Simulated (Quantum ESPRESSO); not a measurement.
Wanted: the native input for a Quantum ESPRESSO 7.5 run.

```
Task                : relaxation of cell and atoms
Functional          : PBEsol
Potentials or basis : GBRV 1.5 PBEsol
Cutoff              : 707 eV
Density cutoff      : 5633 eV
k mesh              : 9 × 9 × 8
Occupations         : fermi-dirac, width 0.05 eV
Spin                : no spin polarisation
Target pressure     : 20 GPa
Mixing beta         : 0.5
Most SCF iterations : 120
SCF threshold       : 4e-10 Ry
Most ionic steps    : 40
Forc conv thr       : 0.0004 Ry/bohr
Etot conv thr       : 1e-05 Ry
Ion dynamics        : bfgs
Cell dynamics       : bfgs
Press conv thr      : 0.3 kbar
```

Crystal: TiRh.

```xyz
2
Lattice="2.9880 0.0000 0.0000 0.0000 2.9880 0.0000 0.0000 0.0000 3.3500" Properties=species:S:1:pos:R:3 pbc="T T T"
Rh    0.0000    0.0000    0.0000
Ti    1.4940    1.4940    1.6750
```

The input as run:

pw.in

```
&CONTROL
  calculation = 'vc-relax'
  prefix = 'pwscf'
  outdir = './tmp'
  pseudo_dir = './pseudo'
  tprnfor = .true.
  tstress = .true.
  disk_io = 'low'
  nstep = 40
  forc_conv_thr = 0.0004
  etot_conv_thr = 1d-05
/
&SYSTEM
  ibrav = 0
  celldm(1) = 8
  nat = 2
  ntyp = 2
  ecutwfc = 52
  ecutrho = 414
  nbnd = 21
  occupations = 'smearing'
  smearing = 'fd'
  degauss = 0.00367493
/
&ELECTRONS
  conv_thr = 4d-10
  electron_maxstep = 120
  mixing_beta = 0.5
/
&IONS
  ion_dynamics = 'bfgs'
/
&CELL
  cell_dynamics = 'bfgs'
  press = 200
  press_conv_thr = 0.3
/
ATOMIC_SPECIES
Rh   102.9055 rh_pbesol_v1.4.uspp.F.UPF
Ti    47.8670 ti_pbesol_v1.4.uspp.F.UPF
CELL_PARAMETERS alat
  0.7058127075477   0.0000000000000   0.0000000000000
  0.0000000000000   0.7058127075477   0.0000000000000
  0.0000000000000   0.0000000000000   0.7913228146870
ATOMIC_POSITIONS crystal
Rh     0.0000000000    0.0000000000    0.0000000000
Ti     0.5000000000    0.5000000000    0.5000000000
K_POINTS automatic
9 9 8 0 0 0
```

Potentials or basis: GBRV 1.5 PBEsol.

Command:

```console
$ OMP_NUM_THREADS=1 mpirun -n 2 pw.x -nk 2 -in pw.in > pw.out
```

It gave:

```
Relaxed volume                                         : 13.34 Å³/atom
Relaxed cell                                           : a = 2.845 Å, b = 2.845 Å, c = 3.297 Å, α = 90.00°, β = 90.00°, γ = 90.00°
Space group after relaxing (to 0.05 Å)                 : P4/mmm (No. 123)
Energy change on relaxing (the enthalpy is what falls) : +50.0 meV/atom
Ionic steps                                            : 9
Pressure after relaxing                                : 20.0 GPa
Band gap on the k mesh                                 : none (metal or under the smearing width)
```

It took 7.4 min on 2 MPI ranks on Intel(R) Xeon(R) Processor @ 2.50GHz (Skylake/Cascade Lake) (shared host), peak memory 0.28 GiB a rank.
